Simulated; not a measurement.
## Where the states of YP lie

```xyz
2
Lattice="0.0000 2.8310 2.8310 2.8310 0.0000 2.8310 2.8310 2.8310 0.0000" Properties=species:S:1:pos:R:3 pbc="T T T"
Y     2.8310    2.8310    2.8310
P     0.0000    0.0000    0.0000
```

The conventional cell has a = 5.662 Å, b = 5.662 Å, c = 5.662 Å, α = 90.00°, β = 90.00°, γ = 90.00°. Y (atom 1) is surrounded by 6 P at 2.83 Å. Around P (atom 2) lie 6 Y at 2.83 Å.

The cell is COD entry 1537922, as deposited and not checked against the literature; nothing was relaxed.

Theory: DFT, PBE, all-electron LAPW, scalar-relativistic.

Settings: a Γ-centred 10×10×10 k mesh, Fermi–Dirac smearing of 0.05 eV, basis error target 1 meV/atom, no spin polarisation.

States per eV and cell, averaged over 0.6 eV, from -10.0 to 1.2 eV, with energies (bin centres) from the Fermi level; empty bins are left out. The partial columns, the largest 5 alone, are projections on Löwdin-orthogonalised atomic shells (those that the program's projection atoms carry: the occupied ones and, for some elements, an empty d or f shell; other empty shells have no column), summed over atoms of an element. Weights on diffuse s and p shells depend on that basis and aren't pure angular character.

```csv
E (eV),total,P 3p,Y 4d,P 3s,Y 5s,Y 4p
-9.8,0.42,0.00,0.01,0.25,0.14,0.01
-9.2,2.57,0.02,0.46,1.85,0.18,0.05
-8.6,0.30,0.00,0.03,0.26,0.01,0.01
-4.4,0.01,0.00,0.00,0.00,0.00,0.00
-3.8,0.54,0.30,0.14,0.01,0.07,0.00
-3.2,1.61,0.99,0.36,0.03,0.19,0.02
-2.6,0.96,0.68,0.17,0.02,0.06,0.02
-2.0,3.42,2.20,1.10,0.02,0.02,0.04
-1.4,2.37,1.56,0.75,0.01,0.01,0.02
-0.8,0.92,0.66,0.23,0.00,0.00,0.01
-0.2,0.20,0.13,0.07,0.00,0.00,0.00
0.4,0.21,0.05,0.15,0.00,0.00,0.00
1.0,0.44,0.09,0.33,0.00,0.00,0.00
```

(1) Where is the centre of the filled Y 4d states between -14 eV and the top of the filled states?

## Answers

(1) -3.08 eV from the Fermi level.

The run behind this (2 atoms in its input) needed 12 s (wall time) on one thread (processor not recorded). The command was `dft run input.yaml --threads 1 --pin off --max-ram 2048MiB --backend cpu --events-out ev --progress --plain --runs-dir out`. The program was a development build.
